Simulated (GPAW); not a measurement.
# BeSe (F-43m) in GPAW: settings compared, part 2 of 2

GPAW 26.7.0. The steps go on from the part before.

### Step 3. Relaxation of cell and atoms, revPBE

File run.py:

```python
from ase import Atoms
from ase.filters import FrechetCellFilter
from ase.io import write
from ase.optimize import BFGS
from gpaw import GPAW, PW

atoms = Atoms(['Se', 'Be'],
              cell=[[0.0, 2.535, 2.535],
                    [2.535, 0.0, 2.535],
                    [2.535, 2.535, 0.0]],
              scaled_positions=[[0.75, 0.75, 0.75],
                                [0.0, 0.0, 0.0]],
              pbc=True)

calc = GPAW(mode=PW(800),
            xc='revPBE',
            kpts={'size': (9, 9, 9), 'gamma': True},
            occupations={'name': 'fermi-dirac', 'width': 0.05},
            nbands=11,
            convergence={'density': 1e-05, 'forces': 0.0001},
            maxiter=150,
            txt='gpaw.txt')
atoms.calc = calc
opt = BFGS(FrechetCellFilter(atoms), trajectory='relax.traj', logfile='-')
done = opt.run(fmax=0.02, steps=60)
calc.write('gs.gpw')
write('result.traj', atoms)
print('Converged:', done)
print('Cell:', atoms.cell.cellpar().round(4))
print('Volume:', round(atoms.get_volume(), 4))
print(atoms.get_scaled_positions().round(5))
```

Potentials or basis: the program's PAW data sets (release 1.2.1) made for this functional, pw.

The run is started by

```console
$ OMP_NUM_THREADS=1 python run.py
```

gpaw.txt:

```text
__  _  _
 | _ |_)|_||  |
 |__||  | ||/\| - 26.7.0

Input parameters:
  mode=PW(ecut=800.0),
  convergence={'density': 1e-05, 'forces': 0.0001},
  kpts=MonkhorstPack(size=(9, 9, 9), gamma=True),
  maxiter=150,
  nbands=11,
  occupations=Occupations(name='fermi-dirac', width=0.05),
  xc=XC(name='revPBE')

Diagonalizing LCAO Hamiltonian
Converting LCAO to pw mode

                   Se

       Be

Atoms  # Å, Bohr magnetons
|   | symbol |        x |        y |        z |    initial magnetic moments |
|---|--------|----------|----------|----------|-----------------------------|
| 0 |     Se | 3.802500 | 3.802500 | 3.802500 | ( 0.0000,  0.0000,  0.0000) |
| 1 |     Be | 0.000000 | 0.000000 | 0.000000 | ( 0.0000,  0.0000,  0.0000) |

Unit cell  # Å
[... 723 lines left out ...]
                   Se

       Be

Atoms  # Å, Bohr magnetons
|   | symbol |         x |         y |        z |    initial magnetic moments |
|---|--------|-----------|-----------|----------|-----------------------------|
| 0 |     Se |  3.917679 |  3.917679 | 3.917679 | ( 0.0000,  0.0000,  0.0000) |
| 1 |     Be | -0.000000 | -0.000000 | 0.000000 | ( 0.0000,  0.0000,  0.0000) |

Unit cell  # Å
| periodic |        x |        y |        z |  lengths |    angles |
|----------|----------|----------|----------|----------|-----------|
|      yes | 0.000000 | 2.611786 | 2.611786 | 3.693623 | 60.000000 |
|      yes | 2.611786 | 0.000000 | 2.611786 | 3.693623 | 60.000000 |
|      yes | 2.611786 | 2.611786 | 0.000000 | 3.693623 | 60.000000 |

Number of symmetries: 24
Symmetry operations  # r_c * U_cc + t_c -> r_c
|    | kind |            matrix            |
|----|------|------------------------------|
|  0 |  E   |  1, 0, 0,  0, 1, 0,  0, 0, 1 |
|  1 |  σ   |  1, 0, 0,  0, 0, 1,  0, 1, 0 |
|  2 |  σ   |  1, 0,-1,  0, 1,-1,  0, 0,-1 |
|  3 |  C3  |  1, 0,-1,  0, 0,-1,  0, 1,-1 |
|  4 |  C3  |  1,-1, 0,  0,-1, 1,  0,-1, 0 |
|  5 |  σ   |  1,-1, 0,  0,-1, 0,  0,-1, 1 |
|  6 |  σ   |  0, 1, 0,  1, 0, 0,  0, 0, 1 |
|  7 |  C3  |  0, 1, 0,  0, 0, 1,  1, 0, 0 |
|  8 |  C2  |  0, 1,-1,  1, 0,-1,  0, 0,-1 |
[... 198 lines left out ...]
Stress tensor  # eV/Ang^3
|         x |         y |         z |
|-----------|-----------|-----------|
| -0.000174 |  0.000000 |  0.000000 |
|  0.000000 | -0.000174 |  0.000000 |
|  0.000000 |  0.000000 | -0.000174 |

Forces  # eV/Ang
|        x |       y |        z |
|----------|---------|----------|
| -0.00000 | 0.00000 |  0.00000 |  # Se   0
| -0.00000 | 0.00000 | -0.00000 |  # Be   1

# Writing to gs.gpw (mode='')
```

It took 35 s on 1 thread of Arm Neoverse V2, shared host; peak memory 0.2 GiB.

What came out:

```yaml
Free_energy: -8.2315 eV
Relaxed_volume: 17.82 Å³/atom
Relaxed_cell: a = 3.694 Å, b = 3.694 Å, c = 3.694 Å, α = 60.00°, β = 60.00°, γ = 60.00°
Space_group_after_relaxing_to_0.05_Å: F-43m (No. 216)
Energy_gained_by_relaxing: 34.2 meV/atom
Ionic_steps: 4
Pressure_after_relaxing: 0.0 GPa
Band_gap_on_the_k_mesh: 2.88 eV, indirect (least direct gap 4.14 eV)
```

Step by step:
```csv
step,energy change (eV),largest force (eV/Å),pressure (GPa),volume (Å³)
1,0.0000,0.0000,7.68,32.58
2,-0.0236,0.0000,6.05,33.13
3,-0.0682,0.0000,0.42,35.44
4,-0.0685,0.0000,0.03,35.63
```

Final structure:
```yaml
crystal:
  lattice:
    - [0.00000, 2.61179, 2.61179]
    - [2.61179, 0.00000, 2.61179]
    - [2.61179, 2.61179, 0.00000]
  atoms:
    - { symbol: Se, position: [0.75000, 0.75000, 0.75000] }
    - { symbol: Be, position: [0.00000, 0.00000, 0.00000] }
```

Caveat: the real-space grid changes only in steps as the cell moves; an odd mesh through Γ misses points on the zone boundary, where band edges often lie. Zero-point motion and thermal expansion aren't in these numbers.

### Step 4. Relaxation of cell and atoms, revPBE+D3

Edit run.py of step 3 so:

```diff
@@ -1,2 +1,3 @@
 from ase import Atoms
+from ase.calculators.mixing import SumCalculator
 from ase.filters import FrechetCellFilter
@@ -4,2 +5,3 @@
 from ase.optimize import BFGS
+from dftd3.ase import DFTD3
 from gpaw import GPAW, PW
@@ -22,3 +24,3 @@
             txt='gpaw.txt')
-atoms.calc = calc
+atoms.calc = SumCalculator([calc, DFTD3(method='revpbe', damping='d3zero')])
 opt = BFGS(FrechetCellFilter(atoms), trajectory='relax.traj', logfile='-')
```

The run is started by

```console
$ OMP_NUM_THREADS=1 python run.py
```

Wall time 27 s (1 thread of Arm Neoverse V2, shared host); peak memory 0.18 GiB.

Results (log left out):

```yaml
Free_energy: -9.0334 eV
Relaxed_volume: 16.98 Å³/atom
Relaxed_cell: a = 3.635 Å, b = 3.635 Å, c = 3.635 Å, α = 60.00°, β = 60.00°, γ = 60.00°
Space_group_after_relaxing_to_0.05_Å: F-43m (No. 216)
Energy_gained_by_relaxing: 8.0 meV/atom
Ionic_steps: 3
Pressure_after_relaxing: 0.1 GPa
Band_gap_on_the_k_mesh: 2.77 eV, indirect (least direct gap 4.49 eV)
Dispersion_energy_per_atom: -0.411 eV
```

Step by step:
| step | energy change (eV) | largest force (eV/Å) | pressure (GPa) | volume (Å³) |
| --- | --- | --- | --- | --- |
| 1 | 0.0000 | 0.0000 | 3.69 | 32.58 |
| 2 | -0.0055 | 0.0000 | 2.96 | 32.84 |
| 3 | -0.0160 | 0.0000 | 0.10 | 33.97 |

Final structure:
```xyz
2
Lattice="0.0000 2.5705 2.5705 2.5705 0.0000 2.5705 2.5705 2.5705 0.0000" Properties=species:S:1:pos:R:3 pbc="T T T"
Se    3.8557    3.8557    3.8557
Be    0.0000    0.0000    0.0000
```

Levels at points of the mesh, in eV from the valence-band top:
| k point | band 2 | band 3 | band 4 | band 5 | band 6 | band 7 |
| --- | --- | --- | --- | --- | --- | --- |
| (0.00, 0.00, 0.00) | 0.00 | 0.00 | 0.00 | 4.49 | 5.06 | 5.06 |

Caveat: the real-space grid changes only in steps as the cell moves; an odd mesh through Γ misses points on the zone boundary, where band edges often lie. Zero-point motion and thermal expansion aren't in these numbers.

### Step 5. Relaxation of cell and atoms, revPBE+D3(BJ)

Edit run.py of step 4 so:

```diff
@@ -24,3 +24,3 @@
             txt='gpaw.txt')
-atoms.calc = SumCalculator([calc, DFTD3(method='revpbe', damping='d3zero')])
+atoms.calc = SumCalculator([calc, DFTD3(method='revpbe', damping='d3bj')])
 opt = BFGS(FrechetCellFilter(atoms), trajectory='relax.traj', logfile='-')
```

The run is started by

```console
$ OMP_NUM_THREADS=1 python run.py
```

It took 25 s on 1 thread of Arm Neoverse V2, shared host; peak memory 0.18 GiB.

Results (log left out):

- Free energy: -9.4708 eV
- Relaxed volume: 16.43 Å³/atom
- Relaxed cell: a = 3.596 Å, b = 3.596 Å, c = 3.596 Å, α = 60.00°, β = 60.00°, γ = 60.00°
- Space group after relaxing (to 0.05 Å): F-43m (No. 216)
- Energy gained by relaxing: 0.4 meV/atom
- Ionic steps: 3
- Pressure after relaxing: 0.0 GPa
- Band gap on the k mesh: 2.70 eV, indirect (least direct gap 4.73 eV)
- Dispersion energy per atom: -0.647 eV

The path:
| step | energy change (eV) | largest force (eV/Å) | pressure (GPa) | volume (Å³) |
| --- | --- | --- | --- | --- |
| 1 | 0.0000 | 0.0000 | 0.76 | 32.58 |
| 2 | -0.0002 | 0.0000 | 0.62 | 32.64 |
| 3 | -0.0007 | 0.0000 | 0.00 | 32.87 |

Final structure:
```xyz
2
Lattice="0.0000 2.5424 2.5424 2.5424 0.0000 2.5424 2.5424 2.5424 0.0000" Properties=species:S:1:pos:R:3 pbc="T T T"
Se    3.8136    3.8136    3.8136
Be    0.0000    0.0000    0.0000
```

Levels at points of the mesh, in eV from the valence-band top:
```csv
k point,band 1,band 2,band 3,band 4,band 5,band 6,band 7
"(0.00, 0.00, 0.00)",-14.01,0.00,0.00,0.00,4.73,5.05,5.05
```

Caveat: the real-space grid changes only in steps as the cell moves; an odd mesh through Γ misses points on the zone boundary, where band edges often lie.

### Step 6. Relaxation of cell and atoms, revPBE+D3(op)

Edit run.py of step 5 so:

```diff
@@ -24,3 +24,3 @@
             txt='gpaw.txt')
-atoms.calc = SumCalculator([calc, DFTD3(method='revpbe', damping='d3bj')])
+atoms.calc = SumCalculator([calc, DFTD3(method='revpbe', damping='d3op')])
 opt = BFGS(FrechetCellFilter(atoms), trajectory='relax.traj', logfile='-')
```

Potentials or basis: the program's PAW data sets (release 1.2.1) made for this functional, pw.

The run is started by

```console
$ OMP_NUM_THREADS=1 python run.py
```

Wall time 25 s (1 thread of Arm Neoverse V2, shared host); peak memory 0.18 GiB.

Results (log left out):

| Quantity | Value |
| --- | --- |
| Free energy | -9.3649 eV |
| Relaxed volume | 16.50 Å³/atom |
| Relaxed cell | a = 3.600 Å, b = 3.600 Å, c = 3.600 Å, α = 60.00°, β = 60.00°, γ = 60.00° |
| Space group after relaxing (to 0.05 Å) | F-43m (No. 216) |
| Energy gained by relaxing | 0.7 meV/atom |
| Ionic steps | 3 |
| Pressure after relaxing | 0.0 GPa |
| Band gap on the k mesh | 2.71 eV, indirect (least direct gap 4.70 eV) |
| Dispersion energy per atom | -0.592 eV |

Step by step:
```
step  energy change (eV)  largest force (eV/Å)  pressure (GPa)  volume (Å³)
   1              0.0000                0.0000            1.08        32.58
   2             -0.0005                0.0000            0.88        32.66
   3             -0.0014                0.0000            0.01        32.99
```

Final structure:
```yaml
crystal:
  lattice:
    - [0.00000, 2.54559, 2.54559]
    - [2.54559, 0.00000, 2.54559]
    - [2.54559, 2.54559, 0.00000]
  atoms:
    - { symbol: Se, position: [0.75000, 0.75000, 0.75000] }
    - { symbol: Be, position: [0.00000, 0.00000, 0.00000] }
```

Levels at points of the mesh, in eV from the valence-band top:
```tsv
k point	band 1	band 2	band 3	band 4	band 5	band 6	band 7
(0.00, 0.00, 0.00)	-13.99	0.00	0.00	0.00	4.70	5.05	5.05
```

Caveat: the real-space grid changes only in steps as the cell moves; an odd mesh through Γ misses points on the zone boundary, where band edges often lie.

### Step 7. Overview

| task | level | potentials or basis | cell | k mesh | cutoff (eV) | maxiter | convergence | optimizer | fmax | max steps | gap on the mesh (eV) | pressure (GPa) | relaxed volume (Å³/atom) |
| --- | --- | --- | --- | --- | --- | --- | --- | --- | --- | --- | --- | --- | --- |
| single point | PBE | GPAW PAW data sets (gpaw-data 1.2.1), pw | as given | 7 × 7 × 7 | 600 | 120 | default | - | - | - | 2.66 | 5.9 | - |
| relaxation of cell and atoms | revPBE | the program's PAW data sets (release 1.2.1) made for this functional, pw | relaxed | 9 × 9 × 9 | 800 | 150 | density=1e-05 forces=0.0001 | BFGS | 0.02 eV/Å | 60 | 2.88 | 0.0 | 17.82 |
| relaxation of cell and atoms | revPBE+D3 | the program's PAW data sets (release 1.2.1) made for this functional, pw | relaxed | 9 × 9 × 9 | 800 | 150 | density=1e-05 forces=0.0001 | BFGS | 0.02 eV/Å | 60 | 2.77 | 0.1 | 16.98 |
| relaxation of cell and atoms | revPBE+D3(BJ) | the program's PAW data sets (release 1.2.1) made for this functional, pw | relaxed | 9 × 9 × 9 | 800 | 150 | density=1e-05 forces=0.0001 | BFGS | 0.02 eV/Å | 60 | 2.70 | 0.0 | 16.43 |
| relaxation of cell and atoms | revPBE+D3(op) | the program's PAW data sets (release 1.2.1) made for this functional, pw | relaxed | 9 × 9 × 9 | 800 | 150 | density=1e-05 forces=0.0001 | BFGS | 0.02 eV/Å | 60 | 2.71 | 0.0 | 16.50 |

Alike in all rows: no spin polarisation; smearing fermi-dirac 0.05 eV.

Caveats: an odd mesh through Γ misses points on the zone boundary, where band edges often lie; the real-space grid changes only in steps as the cell moves (some runs); the cutoff is short for stress and forces, so pressures can be off by a GPa or more (some runs).

Absolute energies hang on the potentials; compare differences alone.
